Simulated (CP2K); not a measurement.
# Ti2O (P-3m1) in CP2K: a series of runs

Runs on Ti2O. Level: PBE. Tasks: single point.

All numbers are computed with CP2K 2026.2; they aren't measurements. Logs are shortened: lines on timing, memory, paths and dates and some standing lists are left out, and cuts for length are marked.

## 1. The crystal as given

The structure is trigonal, space group P-3m1 (No. 164). The conventional cell has a = 2.919 Å, b = 2.919 Å, c = 4.713 Å, α = 90.00°, β = 90.00°, γ = 120.00°. Ti (site symmetry 3m) has 3 O at 2.14 Å as nearest neighbours. Around O (site symmetry -3m) lie 6 Ti at 2.14 Å.

## 2. Single point, PBE

File ti2o_scf.inp:

```
&GLOBAL
  PROJECT ti2o_scf
  RUN_TYPE ENERGY_FORCE
  PRINT_LEVEL LOW
&END GLOBAL
&FORCE_EVAL
  METHOD QS
  STRESS_TENSOR ANALYTICAL
  &DFT
    BASIS_SET_FILE_NAME BASIS_MOLOPT
    POTENTIAL_FILE_NAME GTH_POTENTIALS
    &MGRID
      CUTOFF 700
      REL_CUTOFF 60
      NGRIDS 4
    &END MGRID
    &QS
      METHOD GPW
      EPS_DEFAULT 1.0E-9
    &END QS
    &KPOINTS
      SCHEME MONKHORST-PACK 10 10 6
      GAMMA_CENTERED T
      SYMMETRY T
      SYMMETRY_BACKEND SPGLIB
    &END KPOINTS
    &SCF
      SCF_GUESS ATOMIC
      EPS_SCF 1.0E-6
      MAX_SCF 100
      ADDED_MOS 9
      CHOLESKY OFF
      EPS_EIGVAL 1.0E-7
      &DIAGONALIZATION ON
        ALGORITHM STANDARD
      &END DIAGONALIZATION
      &MIXING ON
        METHOD BROYDEN_MIXING
        ALPHA 0.4
        BETA 1.5
        NBUFFER 8
      &END MIXING
      &SMEAR ON
        METHOD FERMI_DIRAC
        ELECTRONIC_TEMPERATURE [K] 580.226
      &END SMEAR
    &END SCF
    &XC
      &XC_FUNCTIONAL PBE
      &END XC_FUNCTIONAL
    &END XC
    &PRINT
      &KPOINTS ON
      &END KPOINTS
      &MULLIKEN ON
      &END MULLIKEN
      &MO ON
        ENERGIES T
        OCCUPATION_NUMBERS T
        &EACH
          QS_SCF 0
        &END EACH
        ADD_LAST NUMERIC
      &END MO
      &LOWDIN ON
      &END LOWDIN
      &HIRSHFELD ON
        SHAPE_FUNCTION DENSITY
      &END HIRSHFELD
      &E_DENSITY_CUBE ON
        STRIDE 2
      &END E_DENSITY_CUBE
      &V_HARTREE_CUBE ON
        STRIDE 2
      &END V_HARTREE_CUBE
      &ELF_CUBE ON
        STRIDE 2
      &END ELF_CUBE
    &END PRINT
  &END DFT
  &SUBSYS
    &CELL
      A 2.9194000000 0.0000000000 0.0000000000
      B -1.4597000000 2.5282745638 0.0000000000
      C 0.0000000000 0.0000000000 4.7130000000
      PERIODIC XYZ
    &END CELL
    &COORD
      SCALED
      Ti  0.3333333333 0.6666666667 0.7212600000
      Ti  0.6666666667 0.3333333333 0.2787400000
      O   0.0000000000 0.0000000000 0.0000000000
    &END COORD
    &KIND Ti
      BASIS_SET SZV-MOLOPT-SR-GTH-q12
      POTENTIAL GTH-PBE-q12
    &END KIND
    &KIND O
      BASIS_SET SZV-MOLOPT-SR-GTH-q6
      POTENTIAL GTH-PBE-q6
    &END KIND
    &PRINT
      &ATOMIC_COORDINATES ON
      &END ATOMIC_COORDINATES
      &CELL ON
      &END CELL
    &END PRINT
  &END SUBSYS
  &PRINT
    &FORCES ON
    &END FORCES
    &STRESS_TENSOR ON
    &END STRESS_TENSOR
  &END PRINT
&END FORCE_EVAL
```

Potentials or basis: GTH_POTENTIALS Ti GTH-PBE-q12, O GTH-PBE-q6; SZV-MOLOPT-SR-GTH basis.

The run is started by

```sh
$ OMP_NUM_THREADS=1 cp2k.psmp -i ti2o_scf.inp -o ti2o_scf.out
```

ti2o_scf.out:

```text

 CP2K| version string:                                       CP2K version 2026.2
 CP2K| Input file name                                              ti2o_scf.inp

 GLOBAL| Force Environment number                                              1
 GLOBAL| Basis set file name                                        BASIS_MOLOPT
 GLOBAL| Potential file name                                      GTH_POTENTIALS
 GLOBAL| MM Potential file name                                     MM_POTENTIAL
 GLOBAL| Coordinate file name                                      __STD_INPUT__
 GLOBAL| Method name                                                        CP2K
 GLOBAL| Project name                                                   ti2o_scf
 GLOBAL| Run type                                                   ENERGY_FORCE
 GLOBAL| FFT library                                                       FFTW3
[... 6 lines left out ...]
 GLOBAL| Total number of message passing processes                             1
 GLOBAL| Number of threads for this process                                    1
 GLOBAL| CPU model name           Intel(R) Xeon(R) Platinum 8259CL CPU @ 2.50GHz

 CELL| Volume [angstrom^3]:                                            34.786864
 CELL| Vector a [angstrom]:       2.919     0.000     0.000   |a| =     2.919400
 CELL| Vector b [angstrom]:      -1.460     2.528     0.000   |b| =     2.919400
 CELL| Vector c [angstrom]:       0.000     0.000     4.713   |c| =     4.713000
 CELL| Angle (b,c), alpha [degree]:                                    90.000000
 CELL| Angle (a,c), beta  [degree]:                                    90.000000
 CELL| Angle (a,b), gamma [degree]:                                   120.000000
 CELL| Numerically orthorhombic:                                              NO
 CELL| Periodicity                                                           XYZ

 CELL_REF| Volume [angstrom^3]:                                        34.786864
 CELL_REF| Vector a [angstrom     2.919     0.000     0.000   |a| =     2.919400
 CELL_REF| Vector b [angstrom    -1.460     2.528     0.000   |b| =     2.919400
 CELL_REF| Vector c [angstrom     0.000     0.000     4.713   |c| =     4.713000
 CELL_REF| Angle (b,c), alpha [degree]:                                90.000000
 CELL_REF| Angle (a,c), beta  [degree]:                                90.000000
 CELL_REF| Angle (a,b), gamma [degree]:                               120.000000
 CELL_REF| Numerically orthorhombic:                                          NO
 CELL_REF| Periodicity                                                       XYZ
[... 10 lines left out ...]

  Total number of            - Atomic kinds:                                   2
                             - Atoms:                                          3
                             - Shell sets:                                     3
                             - Shells:                                        10
                             - Primitive Cartesian functions:                 17
                             - Cartesian basis functions:                     26
                             - Spherical basis functions:                     24

  Maximum angular momentum of- Orbital basis functions:                        2
                             - Local part of the GTH pseudopotential:          2
                             - Non-local part of the GTH pseudopotential:      3

 MODULE QUICKSTEP: ATOMIC COORDINATES IN ANGSTROM

   Atom Kind Element         X             Y             Z       Z(eff)     Mass
      1    1 Ti   22     -0.000000      1.685516      3.399298  12.0000  47.8670
      2    1 Ti   22      1.459700      0.842758      1.313702  12.0000  47.8670
      3    2 O     8      0.000000      0.000000      0.000000   6.0000  15.9994

 SCF PARAMETERS         Density guess:                                    ATOMIC
                        --------------------------------------------------------
                        max_scf:                                             100
[... 7 lines left out ...]
                        --------------------------------------------------------
                        level_shift [a.u.]:                             0.000000
                        added MOs                                         9    0
                        --------------------------------------------------------
                        Mixing method:                            BROYDEN_MIXING
                                                charge density mixing in g-space
                        --------------------------------------------------------
                        Smear method:                                FERMI_DIRAC
                        Electronic temperature [K]:                        580.2
                        Electronic temperature [a.u.]:                  1.84E-03
                        Accuracy threshold:                             1.00E-10
                        --------------------------------------------------------
                        No outer SCF

 *******************************************************************************
                                    Kpoints
[... 58 lines left out ...]
 Number of molecular orbitals:                                                24

 Number of orbital functions:                                                 24
 Number of independent orbital functions:                                     24

 SCF WAVEFUNCTION OPTIMIZATION

  Step     Update method      Time    Convergence         Total energy    Change
  ------------------------------------------------------------------------------
     1 NoMix/Diag. 0.40E+00    2.0     1.60307938      -133.1498131538 -1.33E+02
     2 Broy./Diag. 0.40E+00    2.3     0.15686213      -130.6609505977  2.49E+00
     3 Broy./Diag. 0.40E+00    2.5     0.12608582      -131.4846168046 -8.24E-01
     4 Broy./Diag. 0.40E+00    2.4     0.09037989      -131.9889765521 -5.04E-01
     5 Broy./Diag. 0.40E+00    2.3     0.07435243      -132.2895387050 -3.01E-01
     6 Broy./Diag. 0.40E+00    2.3     0.00775277      -132.3950609214 -1.06E-01
     7 Broy./Diag. 0.40E+00    2.3     0.00073728      -132.4009720148 -5.91E-03
     8 Broy./Diag. 0.40E+00    2.4     0.00191663      -132.3946084273  6.36E-03
     9 Broy./Diag. 0.40E+00    2.4     0.00085073      -132.3874579789  7.15E-03
    10 Broy./Diag. 0.40E+00    2.3     0.00077300      -132.3876789071 -2.21E-04
    11 Broy./Diag. 0.40E+00    2.4     0.00011900      -132.3874720914  2.07E-04
    12 Broy./Diag. 0.40E+00    2.3     0.00002522      -132.3877436114 -2.72E-04
    13 Broy./Diag. 0.40E+00    2.3     0.00000338      -132.3877220898  2.15E-05
    14 Broy./Diag. 0.40E+00    2.4     0.00000177      -132.3876881838  3.39E-05
    15 Broy./Diag. 0.40E+00    2.3     0.00000107      -132.3876843208  3.86E-06
    16 Broy./Diag. 0.40E+00    2.4     0.00000073      -132.3876799715  4.35E-06

  *** SCF run converged in    16 steps ***

  Electronic density on regular grids:        -29.9999998552        0.0000001448
  Core density on regular grids:               29.9999999890       -0.0000000110
  Total charge density on r-space grids:        0.0000001338
  Total charge density g-space grids:           0.0000001338

  Overlap energy of the core charge distribution:               0.00000000000000
  Self energy of the core charge distribution:               -255.32436505499078
  Core Hamiltonian energy:                                     69.20844547219379
  Hartree energy:                                              72.41621677155786
  Exchange-correlation energy:                                -18.68770769362565
  Electronic entropic energy:                                  -0.00026946677344
  Fermi energy:                                                 0.54777552094456

  Total energy:                                              -132.38767997153252
  Total energy (extrapolated to T->0):                       -132.38754523814580

 MO| EIGENVALUES AND OCCUPATION NUMBERS FOR K POINT 1
 MO|
 MO|  Index      Eigenvalue [a.u.]        Eigenvalue [eV]             Occupation
 MO|      1              -1.567313             -42.648748               2.000000
 MO|      2              -1.566151             -42.617130               2.000000
 MO|      3              -0.663680             -18.059638               2.000000
 MO|      4              -0.661219             -17.992686               2.000000
 MO|      5              -0.653199             -17.774458               2.000000
 MO|      6              -0.646617             -17.595354               2.000000
[... 406 lines left out ...]
 MO|     23               0.941451              25.618195               0.000000
 MO|     24               1.187611              32.316527               0.000000
 MO| Sum:                                                              30.972727
 MO| E(Fermi):            0.547776 a.u.         14.905730 eV

 [... the levels of further k-points ...]

 The electron density is written in Cube    file format to the file:

 ti2o_scf-ELECTRON_DENSITY-1_0.cube

 !-----------------------------------------------------------------------------!
                     Mulliken Population Analysis

 #  Atom  Element  Kind  Atomic population                           Net charge
       1     Ti       1         11.657272                              0.342728
       2     Ti       1         11.657271                              0.342729
       3     O        2          6.685458                             -0.685458
 # Total charge                             30.000000                  0.000000

 !-----------------------------------------------------------------------------!

 !-----------------------------------------------------------------------------!
                           Hirshfeld Charges

  #Atom  Element  Kind  Ref Charge     Population                    Net charge
      1       Ti     1      12.000         11.891                         0.109
      2       Ti     1      12.000         11.891                         0.109
      3       O      2       6.000          6.218                        -0.218

  Total Charge                                                           -0.000
 !-----------------------------------------------------------------------------!

 LOWDIN POPULATION ANALYSIS

 #  Atom  Element  Kind  Atomic population                           Net charge
       1     Ti       1         11.747835                              0.252165
       2     Ti       1         11.747834                              0.252166
       3     O        2          6.504331                             -0.504331
 # Total charge                             30.000000                  0.000000

               ----- ELF is computed on the real space grid -----

 ELF is written in Cube    file format to the file:

 ti2o_scf-ELF_S1-1_0.cube

 ENERGY| Total FORCE_EVAL ( QS ) energy [hartree]           -132.387682989167672

 FORCES| Atomic forces [hartree/bohr]
 FORCES|   Atom     x               y               z               |f|
 FORCES|      1 -3.59062431E-09  2.75559840E-08  5.05553551E-03   5.05553551E-03
 FORCES|      2 -3.51981456E-09  7.32899896E-09 -5.05560947E-03   5.05560947E-03
 FORCES|      3  7.12024614E-09 -3.49045231E-08  7.39329751E-08   8.20677064E-08
 FORCES| Sum     9.80727574E-12 -1.95400968E-11 -2.72768181E-11
 FORCES| Total atomic force                                       3.49574433E-11

 STRESS| Analytical stress tensor [bar]
 STRESS|                        x                   y                   z
 STRESS|      x        7.22593845786E+04  -1.81190192574E+00  -1.57389555573E-02
 STRESS|      y       -1.81190192574E+00   7.22569614640E+04  -2.82399946731E-01
 STRESS|      z       -1.57389555573E-02  -2.82399946731E-01   1.09903737279E+05
 STRESS| 1/3 Trace                                             8.48066944406E+04
 STRESS| Determinant                                           5.73834180881E+14

 STRESS| Eigenvectors and eigenvalues of the analytical stress tensor [bar]
 STRESS|                        1                   2                   3
 STRESS| Eigenvalues   7.22559933728E+04   7.22603526676E+04   1.09903737281E+05
 STRESS|      x           0.471248173910      0.882000656795     -0.000000417735
 STRESS|      y           0.882000656768     -0.471248173900     -0.000007501285
 STRESS|      z           0.000006812995     -0.000003166524      0.999999999972
```

Wall time 49 s (1 thread of Intel Xeon Platinum 8259CL at 2.50GHz (Skylake/Cascade Lake), shared host); peak memory 0.31 GiB.

What came out:

```yaml
Free_energy: -3602.4521 eV
Pressure: 8.5 GPa
Largest_force: 0.260 eV/Å
Band_gap_on_the_k_mesh: none (metal or under the smearing width)
Mulliken_charges: Ti +0.34; O -0.69 e
Hirshfeld_charges: Ti +0.11; O -0.22 e
```

Forces in eV/Å, atoms in the order of the input:
```
Ti   0.000  0.000  0.260
Ti   0.000  0.000 -0.260
O    0.000  0.000  0.000
```

Levels at points of the mesh, in eV from the Fermi level:
```tsv
k point	band 12	band 13	band 14	band 15	band 16	band 17	band 18	band 19
(0.00, 0.00, 0.00)	-5.43	-3.92	-0.34	0.35	0.35	0.43	0.86	0.86
(0.00, 0.00, 0.50)	-5.57	-2.51	-1.68	-0.09	-0.09	1.53	2.17	2.17
(0.00, 0.50, 0.00)	-6.00	-3.44	-1.09	-0.02	1.23	2.00	3.39	3.44
(0.00, 0.50, 0.50)	-5.84	-1.50	-1.17	-0.31	0.06	0.74	3.19	3.30
```

Caveat: a minimal basis gives rough bond lengths, pressures and levels; Mulliken charges move with the basis; the basis of atomic orbitals isn't converged, which shifts pressures, moduli and gaps; semilocal functionals often make such compounds metallic where correlation or magnetic order opens a gap, which also shifts bond lengths.

## 3. Single point, PBE

ti2o_scf.inp: that of step 2 with these lines changed.

```diff
@@ -30,3 +30,3 @@
       MAX_SCF 100
-      ADDED_MOS 9
+      ADDED_MOS 18
       CHOLESKY OFF
@@ -94,3 +94,3 @@
     &KIND Ti
-      BASIS_SET SZV-MOLOPT-SR-GTH-q12
+      BASIS_SET DZVP-MOLOPT-SR-GTH-q12
       POTENTIAL GTH-PBE-q12
@@ -98,3 +98,3 @@
     &KIND O
-      BASIS_SET SZV-MOLOPT-SR-GTH-q6
+      BASIS_SET DZVP-MOLOPT-SR-GTH-q6
       POTENTIAL GTH-PBE-q6
```

Potentials or basis: GTH_POTENTIALS Ti GTH-PBE-q12, O GTH-PBE-q6; DZVP-MOLOPT-SR-GTH basis.

The run is started by

```sh
$ OMP_NUM_THREADS=1 cp2k.psmp -i ti2o_scf.inp -o ti2o_scf.out
```

Run time: 2.4 min. Hardware: 1 thread of Intel Xeon Platinum 8259CL at 2.50GHz (Skylake/Cascade Lake), shared host; peak memory 0.42 GiB.

The run converged. Its results:

* Free energy: -3606.8438 eV
* Pressure: 12.3 GPa
* Largest force: 1.106 eV/Å
* Band gap on the k mesh: none (metal or under the smearing width)
* Mulliken charges: Ti +0.31; O -0.62 e
* Hirshfeld charges: Ti +0.10; O -0.20 e

Forces in eV/Å, atoms in the order of the input:
```
Ti   0.000  0.000  1.106
Ti   0.000  0.000 -1.106
O    0.000  0.000  0.000
```

Stress tensor (GPa, compression positive):
```
10.24  0.00  0.00
 0.00 10.24  0.00
 0.00  0.00 16.50
```

Levels at points of the mesh, in eV from the Fermi level:
| k point | band 13 | band 14 | band 15 | band 16 | band 17 | band 18 |
| --- | --- | --- | --- | --- | --- | --- |
| (0.00, 0.00, 0.00) | -3.73 | -0.44 | 0.38 | 0.43 | 0.43 | 0.93 |
| (0.00, 0.00, 0.50) | -2.04 | -1.60 | 0.08 | 0.08 | 1.42 | 1.96 |
| (0.00, 0.50, 0.00) | -2.86 | -1.42 | -0.49 | 1.23 | 1.68 | 3.00 |
| (0.00, 0.50, 0.50) | -1.64 | -1.44 | -0.65 | -0.41 | 0.80 | 2.94 |

Caveat: Mulliken charges move with the basis; the basis of atomic orbitals isn't converged, which shifts pressures, moduli and gaps; semilocal functionals often make such compounds metallic where correlation or magnetic order opens a gap, which also shifts bond lengths; forces of over 1 eV/Å show positions far from the minimum, so gaps and moduli don't describe the material at rest.

(Continued in part 2 of 3.)
